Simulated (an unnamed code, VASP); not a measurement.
SnS in VASP and in the unnamed code

INCAR

```
PREC     = Accurate       # precision mode
ENCUT    = 520            # plane-wave cutoff, eV
EDIFF    = 1E-7           # SCF threshold, eV
ISMEAR   = -1             # smearing method
SIGMA    = 0.05           # smearing width, eV
LREAL    = False          # projectors in reciprocal space
LASPH    = True           # aspherical terms in the spheres
NELM     = 80             # most SCF steps
ALGO     = Normal         # electronic algorithm
ISIF     = 2              # what is computed and relaxed
LWAVE    = False          # write WAVECAR
LCHARG   = True           # write CHGCAR
GGA      = PS             # functional
LELF     = True           # ELF
LVHAR    = True         
NBANDS   = 28             # bands
```

Contents of KPOINTS:

```
Automatic mesh
0
Gamma
  7 7 7
```

POSCAR

```
SnS
1.0
    2.0740000000     -5.7400000000      0.0000000000
    2.0740000000      5.7400000000      0.0000000000
    0.0000000000      0.0000000000      4.1770000000
Sn S
2 2
Direct
    0.1200000000      0.8800000000      0.7500000000
    0.8800000000      0.1200000000      0.2500000000
    0.3490000000      0.6510000000      0.7500000000
    0.6510000000      0.3490000000      0.2500000000
```

The input input.yaml:

```yaml
crystal:
  lattice:
    - [2.074, -5.74, 0.0]
    - [2.074, 5.74, 0.0]
    - [0.0, 0.0, 4.177]
  atoms:
    - { symbol: Sn, position: [0.12, 0.88, 0.75] }
    - { symbol: Sn, position: [0.88, 0.12, 0.25] }
    - { symbol: S, position: [0.349, 0.651, 0.75] }
    - { symbol: S, position: [0.651, 0.349, 0.25] }
hamiltonian:
  xc: pbesol
  pseudopotentials: { kind: paw }
kpoints:
  mp_grid: { grid: [7, 7, 7] }
  band_path:
    path:
      - [[0.0, 0.0, 0.0], [0.2826387658, 0.2826387658, 0.0], [0.0, 0.5, 0.0], [0.0, 0.5, 0.5], [0.2826387658, 0.2826387658, 0.5], [0.0, 0.0, 0.5], [0.0, 0.0, 0.0], [-0.5, 0.5, 0.0], [-0.2826387658, 0.7173612342, 0.0], [-0.2826387658, 0.7173612342, 0.5], [-0.5, 0.5, 0.5], [-0.5, 0.5, 0.0]]
      - [[0.0, 0.0, 0.5], [-0.5, 0.5, 0.5]]
    npoints: 14
scf:
  occupations: { method: fermi_dirac, width: 0.05 }
  n_extra_bands: 10
output:
  forces: true
  stress: true
  eigenvalues: true
  fatbands: false
  write_density: true
  write_potential: true
  elf: true
  volumetric_format: npy
```

Measurements of this composition are mostly on another form, of space group No. 62.

Alike in both runs: functional PBEsol; k mesh 7 × 7 × 7; occupations fermi-dirac, width 0.05 eV; no spin polarisation.

```csv
,VASP,unnamed code
version,VASP 6.6.1,unnamed code
potentials or method,"VASP PAW PBE potentials, release 64 (Sn_d, S)",unnamed-code PAW
plane-wave cutoff (eV),520,420
valence electrons in the cell,40,40
task,single point,band structure
```

```tsv
	VASP	unnamed code	unnamed code less VASP
gap on the k mesh at the Fermi level (eV)	0.78	0.79	+0.011
least direct gap on the mesh (eV)	0.91	0.91	-0.001
pressure (GPa)	-4.3	-4.3	+0.02
largest component of the traceless stress (GPa)	0.98	1.01	+0.030
rms of the force components (eV/Å)	0.202	0.204	+0.0015
```

Atom by atom the forces differ by 0.002 eV/Å (rms over components).

Caveats: spin-orbit coupling is left out, which moves the levels of the heavy elements; the cell was measured hot, at 905 K; the PAW data sets were made with another functional, which shifts forces and pressure a little (VASP); an odd mesh through Γ misses points on the zone boundary, where band edges often lie (VASP); the k mesh misses the band edges, so the gap on the mesh is wider than the one along the path (unnamed code); the PAW data sets come from PBE, with cores solved anew for the run's functional, which leaves a small shift of forces and pressure (unnamed code).

Cost of the runs:

|  | VASP | unnamed code |
| --- | --- | --- |
| wall time | not given | 29 s |
| run on | 1 core | 2 threads |
| processor | AMD EPYC 9R45 (Zen 5) | AMD EPYC (Zen 3) |
| launch command | `mpirun -np 1 vasp_std > vasp.out` | `dft run input.yaml --threads 2 --pin off --max-ram 5632MiB --backend cpu --events-out ev --progress --plain --runs-dir out` |

Each time is that of a single run on a host shared with other jobs, which can slow it. A run may also have computed things that aren't shown. The unnamed code was a development build. These times show the scale of the cost.
